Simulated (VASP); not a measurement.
Base run

VASP input. INCAR
```
PREC = Accurate
GGA = PE
LASPH = .TRUE.
LREAL = .FALSE.
ADDGRID = .TRUE.
GGA_COMPAT = .FALSE.
ISYM = 0
ISMEAR = -1
SIGMA = 0.15
EDIFF = 1E-8
NELM = 150
NELMIN = 6
ALGO = Normal
ISIF = 2
IBRION = -1
NSW = 0
LMAXMIX = 4
ISTART = 0
ICHARG = 2
NBANDS = 47
```

KPOINTS
```
mesh
0
Gamma
3 2 2
0 0 0
```

POSCAR
```
PbSO3
1.0
     4.338241    0.056969   -0.045097
     0.067440    5.216402    0.016419
    -1.786484   -0.003718    6.089290
Pb S O
2 2 6
Direct
  0.116419 0.094454 0.351077
  0.829759 0.600798 0.784714
  0.557401 0.599159 0.229624
  0.388872 0.075589 0.884465
  0.200630 0.604091 0.203569
  0.734190 0.092827 0.915432
  0.658247 0.378060 0.388206
  0.260007 0.872105 0.740456
  0.258109 0.329174 0.735895
  0.679171 0.815952 0.384680
```

Potentials (PBE.64), in the order of POSCAR: Pb_d S O

The cutoff used is 400 eV.

VASP prints the stress at a fixed plane-wave basis, so it holds the Pulay stress of this cutoff.

It gives a pressure of 12.27 GPa and an rms force of 3.388 eV/Å.

Problem. What changes with PREC, LASPH, GGA_COMPAT and ADDGRID left at their defaults?

Solution. The pressure drops by 0.02 GPa, the forces move by 20.1 meV/Å (rms), and the free energy changes by +3.12 meV/atom.

The k-mesh is coarse, so these values belong to this mesh and can lie far from the converged ones. Spin–orbit coupling is left out, which matters for 6p elements such as Tl, Pb and Bi. At or near VASP's default cutoff a basis error can pull the printed pressure down, by about 1 GPa or less for soft potentials and by 10 GPa or more for hard ones such as O, N and F, so even its sign can be wrong.
